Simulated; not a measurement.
BaAlSiH (P3m1) under strain

BaAlSiH (P3m1) from a database of computed structures, relaxed with r2SCAN in a plane-wave code. It is trigonal, P3m1 (No. 156); conventional cell a = 4.319 Å, c = 5.253 Å, 21.22 Å³ an atom. Around Ba lie 3 H at 2.59 Å and 6 Si at 3.47–3.78 Å; around Al lie 1 H at 1.73 Å and 3 Si at 2.53 Å; around Si lie 3 Al at 2.53 Å and 6 Ba at 3.47–3.78 Å; around H lie 1 Al at 1.73 Å and 3 Ba at 2.59 Å.

The axes x, y and z are those of this cell:
```
CELL_PARAMETERS angstrom
4.31893 0.00000 0.00000
-2.15947 3.74031 0.00000
0.00000 0.00000 5.25328
ATOMIC_POSITIONS crystal
Ba 0.00000 0.00000 0.00136
Al 0.66667 0.33333 0.46351
Si 0.33333 0.66667 0.54302
H 0.66667 0.33333 0.13501
```

Unstrained: PBE gives an indirect gap of 0.741 eV, from k = (-0.039, 0.018, -1/2) to k = (0, -0.458, -0.146); the least direct gap is 1.186 eV at k = (0, 0.417, 1/6). r2SCAN gives an indirect gap of 0.965 eV, from k = (-0.039, 0.018, -1/2) to k = (0, -0.458, -0.146); the least direct gap is 1.394 eV at k = (0, 0.417, 1/6). With HSE06 the valence top lies at k = (-0.039, 0.018, -1/2) and the conduction bottom at k = (0, -0.458, -0.146), 1.197 eV higher; the smallest vertical gap, at k = (0, 0.417, 1/6), is 1.642 eV. Meshes: PBE 12×12×6, r2SCAN 12×12×6, HSE06 6×6×4. Strains are changes of length per length. After each strain the atoms were relaxed again with r2SCAN in this cell and within any symmetry left, so distortions that break it or need a larger cell weren't tested; points keep the names that they have in the unstrained zone. No spin polarisation and no zero-point or thermal motion.

Changes of the least gap in eV (an overlap counts as a negative gap):
```json
{"strain": "uniaxial -0.33 % along y", "volume change (%)": "-0.3", "space group": "Cm", "PBE": "-0.006", "r2SCAN": "-0.004", "HSE06": "-0.005", "energy rise, r2SCAN (meV/atom)": "0.1"}
{"strain": "uniaxial -4.95 % along z", "volume change (%)": "-4.9", "space group": "P3m1", "PBE": "-0.083", "r2SCAN": "-0.089", "HSE06": "-0.087", "energy rise, r2SCAN (meV/atom)": "13.0"}
{"strain": "uniaxial +4.56 % along x", "volume change (%)": "+4.6", "space group": "Cm", "PBE": "-0.216", "r2SCAN": "-0.221", "HSE06": "-0.221", "energy rise, r2SCAN (meV/atom)": "16.7"}
{"strain": "isotropic +5.78 % on every length", "volume change (%)": "+18.4", "space group": "P3m1", "PBE": "-0.053", "r2SCAN": "-0.078", "HSE06": "-0.081", "energy rise, r2SCAN (meV/atom)": "91.4"}
```

Uniaxial -0.33 % along y, other directions held. HSE06: the gap goes from 1.197 to 1.192 eV (-0.005 eV); the edges go from (-0.039, 0.018, -1/2) → (0, -0.458, -0.146) to (-0.016, -0.023, -0.497) → (0, -0.458, -0.148). Stress change with r2SCAN, compression positive: xx +0.10, yy +0.44, zz +0.09, yz -0.05 GPa.

Uniaxial -4.95 % along z, other directions held. HSE06: the gap goes from 1.197 to 1.110 eV (-0.087 eV); the edges go from (-0.039, 0.018, -1/2) → (0, -0.458, -0.146) to (-0.034, 0.016, -1/2) → (0, 0.456, 1/6). Stress change with r2SCAN, compression positive: xx +1.46, yy +1.46, zz +3.93 GPa.

Uniaxial +4.56 % along x, other directions held. HSE06: the gap goes from 1.197 to 0.976 eV (-0.221 eV); the edges go from (-0.039, 0.018, -1/2) → (0, -0.458, -0.146) to (-0.052, 0.026, -1/2) → (0, -0.461, -0.154). Stress change with r2SCAN, compression positive: xx -5.24, yy -1.14, zz -0.91, yz -0.62 GPa.

Isotropic +5.78 % on every length. HSE06: the gap goes from 1.197 to 1.116 eV (-0.081 eV); the edges go from (-0.039, 0.018, -1/2) → (0, -0.458, -0.146) to (-0.049, 0.023, -1/2) → M. Stress change with r2SCAN, compression positive: xx -7.29, yy -7.29, zz -4.89 GPa.

Spin-orbit coupling is left out.

Where an edge lies off the special points, it is a point of the mesh or the k point where a search put PBE's edge or least direct gap, reused for the other functionals, whose own edges may lie a little apart.

Coordinates of k points refer to the reciprocal vectors of the primitive cell of the runs.

The meshes of the hybrids are coarse, so their gaps aren't converged to the digits shown.

Wall-clock times with 4 atoms in the input: PBE single point (5 runs), 7.5 to 20 s each; r2SCAN single point (5 runs), 16 to 43 s each; HSE06 single point (5 runs), 1.9 to 3.3 min each. They ran on 4 threads of Arm Neoverse N1. Launch command: `dft run input.yaml --threads 4 --pin off --max-ram 4608MiB --backend cpu --events-out ev --progress --plain --runs-dir out`. Each time covers all that its run computed. The hosts were shared, and the program was a development build.
